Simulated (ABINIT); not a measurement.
Crystal: TePd.

```xyz
4
Lattice="4.1521 0.0000 0.0000 -2.0760 3.5958 0.0000 0.0000 0.0000 5.6719" Properties=species:S:1:pos:R:3 pbc="T T T"
Te    2.0761    1.1986    4.2539
Te    0.0000    2.3972    1.4180
Pd    0.0000    0.0000    2.8359
Pd    0.0000    0.0000    0.0000
```

Base run:

- Program: ABINIT 10.8.3 (patched build)
- Functional: BLYP
- Potentials or basis: JTH PAW PBE v2.0
- Cutoff: 707 eV
- k mesh: 7 × 7 × 5
- Occupations: fermi-dirac, width 0.05 eV
- Spin: no spin polarisation

Its results: band gap on the k mesh none (metal or under the smearing width); pressure 13.0 GPa.

**Question.** The run is repeated on the same cell with these changes: functional from BLYP to AM05. What comes out?

**Answer.** Band gap on the k mesh none (metal or under the smearing width); pressure -0.1 GPa.

AM05 binds more tightly than BLYP, so the same cell stands under less pressure.

Caveats: the PAW data sets were made with another functional, which shifts forces and pressure a little; spin-orbit coupling is left out, which moves the levels of the heavy elements.

Wall time of the runs with 4 atoms in the input: BLYP band structure, 8.5 min; AM05 band structure, 8.7 min. They ran on one thread of Arm Neoverse V1. Launch command: `abinit run.abi > log 2>&1`. The times give a sense of scale, and aren't a controlled comparison. The hosts were shared with other jobs.
